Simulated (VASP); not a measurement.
# HfO2 (Fm-3m) in VASP: notebook, part 2 of 2

VASP 6.6.1. Earlier steps stand in the parts before.

### 3 Relaxation of cell and atoms, PBE+D3(BJ)

File INCAR:

```
SYSTEM = HfO2
PREC = Accurate
ENCUT = 600
EDIFF = 1E-7
ISMEAR = 0
SIGMA = 0.02
LREAL = .False.
LASPH = .True.
NELM = 60
ALGO = Fast
ISIF = 3
LWAVE = .False.
LCHARG = .False.
GGA = PE
IVDW = 12
IBRION = 2
NSW = 90
EDIFFG = -0.005
```

File KPOINTS:

```
regular mesh
0
Gamma
  8 8 8
  0 0 0
```

File POSCAR:

```
HfO2
1.0
    0.0000000000      2.5160796100      2.5160796100
    2.5160796100      0.0000000000      2.5160796100
    2.5160796100      2.5160796100      0.0000000000
Hf O
1 2
Direct
    0.0000000000      0.0000000000      0.0000000000
    0.7500000000      0.7500000000      0.7500000000
    0.2500000000      0.2500000000      0.2500000000
```

Potentials or basis: VASP PAW PBE potentials, release 64 (Hf_pv, O).

The run is started by

```bash
$ cat potpaw_PBE.64/Hf_pv/POTCAR potpaw_PBE.64/O/POTCAR > POTCAR
$ mpirun -np 1 vasp_std > vasp.out
```

OUTCAR:

```text
SYSTEM = HfO2
   PREC = Accurate
   ENCUT = 600
   EDIFF = 1E-7
   ISMEAR = 0
   LREAL = .False.
   LASPH = .True.
   NELM = 60
   ISIF = 3
   GGA = PE
   IVDW = 12
   IBRION = 2
   NSW = 90
   EDIFFG = -0.005
 IVDW          = 12

 ion  position               nearest neighbor table
   1  0.000  0.000  0.000-   2 2.18   2 2.18   2 2.18   2 2.18   3 2.18   3 2.18   3 2.18   3 2.18

   2  0.750  0.750  0.750-   1 2.18   1 2.18   1 2.18   1 2.18
   3  0.250  0.250  0.250-   1 2.18   1 2.18   1 2.18   1 2.18

  LATTYP: Found a face centered cubic cell.
 ALAT       =     5.0321592200

  Lattice vectors:

 A1 = (   0.0000000000,   2.5160796100,   2.5160796100)
 A2 = (   2.5160796100,   0.0000000000,   2.5160796100)
 A3 = (   2.5160796100,   2.5160796100,   0.0000000000)

Analysis of symmetry for initial positions (statically):
=====================================================================
 Subroutine PRICEL returns:
 Original cell was already a primitive cell.

 Routine SETGRP: Setting up the symmetry group for a
 face centered cubic supercell.

 Subroutine GETGRP returns: Found 48 space group operations
 (whereof 48 operations were pure point group operations)
 out of a pool of 48 trial point group operations.

The static configuration has the point symmetry O_h .

Analysis of symmetry for dynamics (positions and initial velocities):
=====================================================================
 Subroutine PRICEL returns:
 Original cell was already a primitive cell.

 Routine SETGRP: Setting up the symmetry group for a
 face centered cubic supercell.

 Subroutine GETGRP returns: Found 48 space group operations
 (whereof 48 operations were pure point group operations)
 out of a pool of 48 trial point group operations.

The dynamic configuration has the point symmetry O_h .

 Subroutine INISYM returns: Found 48 space group operations
 (whereof 48 operations are pure point group operations),
 and found     1 'primitive' translations

----------------------------------------------------------------------------------------

[... 113 lines left out ...]
     AMIX     =   0.40;   BMIX     =  1.00
     AMIX_MAG =   1.60;   BMIX_MAG =  1.00
  volume/ion in A,a.u.               =      10.62        71.66
  Fermi-wavevector in a.u.,A,eV,Ry     =   1.447043  2.734514 28.489682  2.093933
  Thomas-Fermi vector in A             =   2.565043
   LORBIT       =      0    0 simple, 1 ext, 2 COOP (PROOUT), +10 PAW based schemes
   GGA     = PE    functional components
   LHFCALC =     F    Hartree Fock is set to
   AEXX    =    0.0000 exact exchange contribution
   IVDW    =    12    specifies the selected vdW correction
   LEPSILON=     F    determine dielectric tensor
   LRPA    =     F    only Hartree local field effects (RPA)
 conjugate gradient relaxation of ions
 non-spin polarized calculation
 RMM-DIIS sequential band-by-band and
 Gauss-broadening in eV      SIGMA  =   0.02
  energy-cutoff  :      600.00
  volume of cell :       31.86
 maximum number of plane-waves:      1090
   NGX = 15   NGY = 15   NGZ = 15

--------------------------------------- Ionic step        1  -------------------------------------------

 number of electron      21.9999995 magnetization

 Free energy of the ion-electron system (eV)
  ---------------------------------------------------
  ext. energy  EPLUGINS =         0.00000000
  ---------------------------------------------------
  free energy    TOTEN  =       -30.23775581 eV

  energy without entropy =      -30.23775581  energy(sigma->0) =      -30.23775581

------------------------ aborting loop because EDIFF is reached ----------------------------------------

 Edisp (eV)   -0.73585

 E8    (eV) :    -0.3215
[... 73 lines left out ...]
--------------------------------------- Ionic step        3  -------------------------------------------

 number of electron      21.9999993 magnetization

 Free energy of the ion-electron system (eV)
  ---------------------------------------------------
  ext. energy  EPLUGINS =         0.00000000
  ---------------------------------------------------
  free energy    TOTEN  =       -30.24593720 eV

  energy without entropy =      -30.24593720  energy(sigma->0) =      -30.24593720

 E-fermi :   4.5359     XC(G=0): -11.9144

 val. band max:        4.3996141304   @ k =   0.5000   0.5000   0.0000
 cond. band min:       8.2408265549   @ k =   0.5000   0.5000   0.0000
 fundamental gap:      3.8412124245
 Fermi energy:         4.5358992560

 k-point     1 :       0.0000    0.0000    0.0000
  band No.  band energies     occupation
      1     -25.2211      2.00000
      2     -25.2211      2.00000
      3     -25.2211      2.00000
      4     -14.4209      2.00000
      5     -11.3173      2.00000
      6      -1.0306      2.00000
      7      -1.0306      2.00000
      8      -1.0306      2.00000
      9       3.7860      2.00000
     10       3.7860      2.00000
     11       3.7860      2.00000
     12       8.3162      0.00000
     13       8.3162      0.00000
     14      10.3519      0.00000
[... 401 lines left out ...]
      2     -25.4070      2.00000
      3     -25.3035      2.00000
      4     -12.7919      2.00000
      5     -12.2125      2.00000
      6      -0.4966      2.00000
      7      -0.1293      2.00000
      8       0.8310      2.00000
      9       2.1563      2.00000
     10       3.0281      2.00000
     11       3.1407      2.00000
     12       9.0554      0.00000
     13       9.4720      0.00000
     14      11.5299      0.00000
     15      12.6231      0.00000

 [... further k-points ...]

------------------------ aborting loop because EDIFF is reached ----------------------------------------

 Edisp (eV)   -0.72945

 E8    (eV) :    -0.3187
[... 26 lines left out ...]
  FREE ENERGIE OF THE ION-ELECTRON SYSTEM (eV)
  ---------------------------------------------------
  free  energy   TOTEN  =       -30.9753918086 eV

  energy  without entropy=      -30.9753918086  energy(sigma->0) =      -30.97539181

 reached required accuracy - stopping structural energy minimisation
```

Run time: 28 s. Hardware: 1 thread of Intel Xeon 6975P-C (Granite Rapids), shared host; peak memory 0.18 GiB.

What came out:

```yaml
Free_energy: -30.9754 eV
Relaxed_volume: 10.71 Å³/atom
Relaxed_cell: a = 3.568 Å, b = 3.568 Å, c = 3.568 Å, α = 60.00°, β = 60.00°, γ = 60.00°
Space_group_after_relaxing_to_0.05_Å: Fm-3m (No. 225)
Energy_gained_by_relaxing: 0.6 meV/atom
Ionic_steps: 3
Pressure_after_relaxing: 0.0 GPa
Band_gap_on_the_k_mesh: 3.84 eV, direct
Dispersion_energy_per_atom: -0.243 eV
```

The path:
```csv
step,energy change (eV),largest force (eV/Å),pressure (GPa),volume (Å³)
1,0.0000,0.0000,2.19,31.86
2,0.0023,0.0000,-3.19,32.53
3,-0.0018,0.0000,-0.01,32.12
```

Final structure:
```
CELL_PARAMETERS angstrom
0.00000 2.52304 2.52304
2.52304 0.00000 2.52304
2.52304 2.52304 0.00000
ATOMIC_POSITIONS crystal
Hf 0.00000 0.00000 0.00000
O 0.75000 0.75000 0.75000
O 0.25000 0.25000 0.25000
```

Caveat: spin-orbit coupling is left out, which moves the levels of the heavy elements. A k mesh can miss the band edges.

### 4 Relaxation of cell and atoms, PBEsol

INCAR, as its differences from that of step 3:

```diff
@@ -2,3 +2,3 @@
 PREC = Accurate
-ENCUT = 600
+ENCUT = 300
 EDIFF = 1E-7
@@ -13,4 +13,3 @@
 LCHARG = .False.
-GGA = PE
-IVDW = 12
+GGA = PS
 IBRION = 2
```

KPOINTS is that of step 3.

POSCAR is that of step 3.

The run is started by

```bash
$ cat potpaw_PBE.64/Hf_pv/POTCAR potpaw_PBE.64/O/POTCAR > POTCAR
$ mpirun -np 1 vasp_std > vasp.out
```

It took 18 s on 1 thread of Intel Xeon 6975P-C (Granite Rapids), shared host; peak memory 0.13 GiB.

The run converged, but a check on its numbers failed (symmetry, net force, bounds or a known fault of this set-up), so they aren't taken as properties of the crystal.

Caveat: the cutoff lies under the usual one of these potentials, so the numbers hold a large basis-set error; the PAW data sets were made with another functional, which shifts forces and pressure a little; spin-orbit coupling is left out, which moves the levels of the heavy elements.

### 5 Relaxation of cell and atoms, PBEsol

INCAR, as its differences from that of step 4:

```diff
@@ -2,3 +2,3 @@
 PREC = Accurate
-ENCUT = 300
+ENCUT = 600
 EDIFF = 1E-7
```

File KPOINTS:

```
regular mesh
0
Gamma
  4 4 4
  0 0 0
```

POSCAR is that of step 4.

The run is started by

```bash
$ cat potpaw_PBE.64/Hf_pv/POTCAR potpaw_PBE.64/O/POTCAR > POTCAR
$ mpirun -np 1 vasp_std > vasp.out
```

Wall time 12 s (1 thread of Intel Xeon 6975P-C (Granite Rapids), shared host); peak memory 0.16 GiB.

The run converged. Its results:

```yaml
Free_energy: -31.6418 eV
Relaxed_volume: 10.53 Å³/atom
Relaxed_cell: a = 3.549 Å, b = 3.549 Å, c = 3.549 Å, α = 60.00°, β = 60.00°, γ = 60.00°
Space_group_after_relaxing_to_0.05_Å: Fm-3m (No. 225)
Energy_gained_by_relaxing: 0.6 meV/atom
Ionic_steps: 3
Pressure_after_relaxing: 0.0 GPa
Band_gap_on_the_k_mesh: 3.75 eV, direct
```

Step by step:
```
step  energy change (eV)  largest force (eV/Å)  pressure (GPa)  volume (Å³)
   1              0.0000                0.0000           -2.15        31.86
   2              0.0026                0.0000            3.53        31.20
   3             -0.0017                0.0000           -0.01        31.60
```

Final structure:
```
Hf O
1.0
     0.00000    2.50935    2.50935
     2.50935    0.00000    2.50935
     2.50935    2.50935    0.00000
Hf O
1 2
Cartesian
  0.0000 0.0000 0.0000
  3.7640 3.7640 3.7640
  1.2547 1.2547 1.2547
```

Levels at points of the mesh, in eV from the valence-band top:
| k point | band 7 | band 8 | band 9 | band 10 | band 11 | band 12 | band 13 | band 14 | band 15 |
| --- | --- | --- | --- | --- | --- | --- | --- | --- | --- |
| (0.00, 0.00, 0.00) | -5.59 | -5.59 | -0.63 | -0.63 | -0.63 | 3.85 | 3.85 | 5.89 | 10.81 |
| (0.50, 0.00, 0.00) | -4.53 | -3.13 | -2.84 | -1.89 | -1.89 | 4.63 | 4.63 | 7.24 | 8.94 |
| (0.50, 0.50, 0.00) | -3.57 | -3.57 | -1.60 | -1.60 | 0.00 | 3.75 | 5.59 | 6.88 | 8.41 |

Caveat: the k mesh is coarse (spacing up to 0.54 Å⁻¹), so the values aren't converged; the PAW data sets were made with another functional, which shifts forces and pressure a little; spin-orbit coupling is left out, which moves the levels of the heavy elements. A hybrid or GW would open this gap; PBEsol tends to underestimate it.

### 6 Single point, PBEsol

File INCAR:

```
SYSTEM = HfO2
ALGO = Fast
EDIFF = 1E-6
ENCUT = 520
GGA = PS
ISIF = 2
ISMEAR = 0
LASPH = .True.
LCHARG = .False.
LREAL = .False.
LWAVE = .False.
NBANDS = 18
NELM = 60
PREC = Accurate
SIGMA = 0.02
```

File KPOINTS:

```
k-points
0
Gamma
  8 8 8
  0 0 0
```

POSCAR is that of step 5.

Potentials or basis: VASP PAW PBE potentials, release 64 (Hf_pv, O).

The run is started by

```bash
$ cat potpaw_PBE.64/Hf_pv/POTCAR potpaw_PBE.64/O/POTCAR > POTCAR
$ mpirun -np 1 vasp_std > vasp.out
```

Run time: 9.5 s. Hardware: 1 thread of Intel Xeon 6975P-C (Granite Rapids), shared host; peak memory 0.15 GiB.

Results (log left out):

```
Free energy            : -31.6359 eV
Pressure               : -1.9 GPa
Band gap on the k mesh : 3.73 eV, direct
```

Levels at points of the mesh, in eV from the valence-band top:
```csv
k point,band 7,band 8,band 9,band 10,band 11,band 12,band 13,band 14,band 15,band 16
"(0.00, 0.00, 0.00)",-5.54,-5.54,-0.63,-0.63,-0.63,3.83,3.83,5.83,10.70,10.70
"(0.50, 0.00, 0.00)",-4.48,-3.12,-2.83,-1.88,-1.88,4.60,4.60,7.17,8.91,9.61
"(0.50, 0.50, 0.00)",-3.55,-3.55,-1.58,-1.58,0.00,3.73,5.55,6.80,8.33,8.33
```

Caveat: the PAW data sets were made with another functional, which shifts forces and pressure a little; spin-orbit coupling is left out, which moves the levels of the heavy elements. PBEsol gaps usually lie below the measured ones, often by a third to a half.

### 7 Overview

| task | level | cell | k mesh | cutoff (eV) | mesh quality | gap on the mesh (eV) | pressure (GPa) | relaxed volume (Å³/atom) |
| --- | --- | --- | --- | --- | --- | --- | --- | --- |
| relaxation of cell and atoms | PBE | relaxed | 8 × 8 × 8 | 600 | not flagged | 3.80 | 0.1 | 10.87 |
| relaxation of cell and atoms | PBE+D3(BJ) | relaxed | 8 × 8 × 8 | 600 | not flagged | 3.84 | 0.0 | 10.71 |
| relaxation of cell and atoms | PBEsol | relaxed | 4 × 4 × 4 | 600 | coarse | 3.75 | 0.0 | 10.53 |
| single point | PBEsol | as given | 8 × 8 × 8 | 520 | not flagged | 3.73 | -1.9 | - |

Alike in all rows: potentials or basis VASP PAW PBE potentials, release 64 (Hf_pv, O); no spin polarisation; smearing gaussian 0.02 eV.

Caveats: some runs use coarse meshes; spin-orbit coupling is left out, which moves the levels of the heavy elements; the PAW data sets were made with another functional, which shifts forces and pressure a little (some runs).

Total energies depend on the potentials used, so only differences within one code and one set of settings carry meaning.
